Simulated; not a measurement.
Crystal: NaFeO2.

```
Fe Na O
1.0
     1.50900    0.87122    5.33705
    -1.50900    0.87122    5.33705
     0.00000   -1.74245    5.33705
Fe Na O
1 1 2
Direct
  0.50000 0.50000 0.50000
  0.00000 0.00000 0.00000
  0.23486 0.23486 0.23486
  0.76514 0.76514 0.76514
```

The cell is a database's computed one.

Below is the output of the program for this cell. Logs are shortened: lines on timing, memory, paths and dates and some standing lists are left out, and cuts for length are marked.

```text
Warning: RAYON_NUM_THREADS=2 ignored (pool sized by the plan → 2); use --threads N
basis.fft_grid_basis auto: the FFT boxes are laid along the combinations [[1, 0, -1], [0, 1, -1], [0, 0, 1]] of the cell's own vectors, 3.018, 3.018 and 5.614 Å long. The dense box has 24×24×40 points. Along the cell's own vectors, as sized, it would have 40×40×40, 2.78 times as many. Of the 12 symmetry operations that the crystal satisfies within crystal.symmetry.tolerance (time reversal apart; of a slab, those that keep its plane) the dense box along the cell's own vectors carries 12, and the one as laid loses 8 of those. basis.fft_grid_basis: typed keeps the cell's own vectors: state it where this run's energies or levels are differenced outside the engine with another run's, or held beside a run that keeps those vectors.
Engine: dft, x86_64-unknown-linux-gnu
Pseudopotentials: kind: paw
Pseudopotential: Fe, paw, valence charge 16, recommended cutoff 420 eV (normal), Fe.paw
Pseudopotential: Na, paw, valence charge 9, recommended cutoff 420 eV (normal), Na.paw
Pseudopotential: O, paw, valence charge 6, recommended cutoff 420 eV (normal), O.paw
Functional definition: SPW92
  exchange = slater_x
  correlation = pw_c
Crystal: 4 atoms, lattice volume = 42.099 Å³
Basis set: ecut = 420 eV, 809 PW (Γ), FFT grids on a1−a3, a2−a3, a3
Bands: 24, of which v1, the nominal top of the filled ones, is band 19 counted from 1 (18 counted from 0)
Symmetry: 12 space group operations
Space group: R-3m (ITA 166), of the structure as read, at distance tolerance 3.5e-5 Å
Magnetic group: BNS 166.97 (UNI 1327), of the structure as read, at distance tolerance 3.5e-5 Å
k-points: 116 of 1000
Non-local potential: Fe, projectors of the file, l = 0: 3, l = 1: 2, l = 2: 3, l = 3: 1
Non-local potential: Na, projectors of the file, l = 0: 3, l = 1: 2, l = 2: 1
Non-local potential: O, projectors of the file, l = 0: 2, l = 1: 2, l = 2: 1
PAW form: soft (Blöchl's): semilocal exchange-correlation on the pseudo side does not see the compensation charge
PAW frozen core: Fe, regenerated for the run's functional, and the local potential with it (the file was generated under x = pbe(κ = 0.804, μ = 0.2195149727645171), c = pbe(β = 0.06672455060314922))
PAW frozen core: Na, regenerated for the run's functional, and the local potential with it (the file was generated under x = pbe(κ = 0.804, μ = 0.2195149727645171), c = pbe(β = 0.06672455060314922))
PAW frozen core: O, regenerated for the run's functional, and the local potential with it (the file was generated under x = pbe(κ = 0.804, μ = 0.2195149727645171), c = pbe(β = 0.06672455060314922))
PAW one-centre angular grid: Fe, 590 points (default); XC on 64 Gauss nodes
PAW one-centre angular grid: Na, 110 points (default); XC on 64 Gauss nodes
PAW one-centre angular grid: O, 110 points (default); XC on 64 Gauss nodes
Initial density: superposition of atomic densities (chi_scale 0.1, normalization cell, long waves kept (reshape's long-wave potential 0.11 eV rms))
Starting moments: Σ|m| = 3 μB on 1 of 4 sites
Initial wavefunctions: pseudopotential atomic-orbital guess
[... 166 lines left out ...]
SCF converged after 8 iterations
Magnetization: 1.0000 μB (19.0000 up, 18.0000 down)
Absolute magnetization: 1.0197 μB (∫|ρ↑−ρ↓|, with the PAW one-centre terms)
Spin contamination: 0.0048 ħ² per cell (⟨S²⟩ above its minimum at these occupations)
Per-site moments (μB) at R_I (Å): [(0.849642219258089, 0.7899625676542326), (0.0003231537762022511, 0.9366197461984799), (0.02567656836899792, 0.7899625676542327), (0.025676568368998114, 0.7899625676542326)]
Free energy (F): -6998.058542 eV
Harris-Foulkes:  -6998.058542 eV  (|F-HF|=1.82e-12)
Internal energy: -6998.028788 eV  (E = F + TS)
E sigma→0 (E₀):  -6998.043665 eV
Entropy (-TS):   -0.029754 eV (-7.438 meV/atom)
Fermi energy:    12.331080 eV
--- Per-component energies (eV) ---
  E_band       = -432.086064
  E_kinetic    = 823.578017
  E_local      = -4324.720375  (includes V_loc(G=0)·N_el)
  E_nonlocal   = 439.093907
  E_hartree    = 1713.395567
  E_xc         = -302.075128
  E_vxc        = -390.067581  (∫ρ·V_xc dr)
  E_paw        = -1841.640530  (= ΣΔE_a)
  E_vpaw       = -406.767153  (= ΣTr[D̂ρ^β])
  E_aug_tail   = 0.005998  (compensation charges beyond the density's cutoff)
  E_ewald      = -3506.402513
  E_core_change = 0.736269  (= ΣΔE_core)
  E_smearing   = -0.029754  (= −TS)
  E_closure    = -0.000000  (closes the sum)
  Σ components = -6998.058542   (vs F -6998.058542, Δ=0.00e0)
--- Forces (eV/Å), atoms counted from 1 ---
  atom   1  Fe    -0.00000000    -0.00000000     0.00000000
  atom   2  Na     0.00000000     0.00000000     0.00000000
  atom   3  O      0.00000000     0.00000000    -0.00006395
  atom   4  O     -0.00000000    -0.00000000     0.00006395
  max |Σ_I F_I| component: 4.63e-18 eV/Å
--- Stress (GPa, compression-positive) ---
       -0.008209       0.000000       0.000000
        0.000000      -0.008209      -0.000000
        0.000000      -0.000000       0.004408
  P = ⅓ Tr σ = -0.0040 GPa (-0.040 kbar)
--- Relaxed structure (8 steps of the walk, 8 accepted, 2 SCFs on fresh bases) ---
  F+E_penalty+E_count = -6998.05854197 eV   max|allowed force component| = 6.395e-5 eV/Å   (the final SCF, on the basis selected at the relaxed cell)
  cell:  # Å, volume = 35.8082 Å³
    - [1.427106493534971, 0.8239403181888282, 5.075508885962608]
    - [-1.427106493534971, 0.8239403181888282, 5.075508885962608]
    - [-9.850492205618923e-34, -1.647880636425206, 5.07550888595489]
  atoms:
    - { symbol: Fe, position: [0.5000000000000001, 0.5000000000000001, 0.5000000000000001] }
    - { symbol: Na, position: [-4.0629232038847304e-19, -4.0629232038847294e-19, -4.0629232036645807e-19] }
    - { symbol: O, position: [0.230744168891521, 0.230744168891521, 0.230744168891521] }
    - { symbol: O, position: [0.7692558311084793, 0.7692558311084793, 0.7692558311084792] }
```

Task: Write the input and the command behind it.

Result: Relaxation of cell and atoms with LDA, collinear spin, ferromagnetic start. The files as run (others can give the same):

input.yaml
```yaml
crystal:
  lattice:
    - [1.5090029946, 0.8712232851, 5.337054717]
    - [-1.5090029946, 0.8712232851, 5.337054717]
    - [0.0, -1.7424465703, 5.337054717]
  atoms:
    - { symbol: Fe, position: [0.5, 0.5, 0.5], spin: 3.0 }
    - { symbol: Na, position: [0.0, 0.0, 0.0] }
    - { symbol: O, position: [0.23486116, 0.23486116, 0.23486116] }
    - { symbol: O, position: [0.76513884, 0.76513884, 0.76513884] }
hamiltonian:
  xc: lda
  pseudopotentials: { kind: paw }
magnetization:
  spin_polarized: true
kpoints:
  mp_grid: { grid: [10, 10, 10] }
scf:
  occupations: { method: fermi_dirac, width: 0.05 }
output:
  forces: true
  stress: true
relax:
  f_tol: 0.01
  max_steps: 40
  cell: { stress_tol: 0.05 }
```

Potentials or basis: built-in PAW.
Command:
```sh
$ dft run input.yaml --threads 2 --pin off --max-ram 5632MiB --backend cpu --events-out ev --progress --plain --runs-dir out
```

Caveat: the plane-wave basis is chosen anew once the cell has moved, so the energies of steps on either side of that aren't comparable; the pressure holds a Pulay correction of +1.0 GPa for the finite cutoff; a cell with one magnetic atom can't hold antiferromagnetic order, which such compounds often take; the PAW data sets come from PBE, with cores solved anew for the run's functional, which leaves a small shift of forces and pressure.

Timing: the LDA cell relaxation behind this (4 atoms in its input) took 51 s of wall time on 2 threads of Intel Xeon Platinum 8375C (Ice Lake), with a peak memory of 0.53 GiB. The host was shared, so the time is rough. The program was a development build.
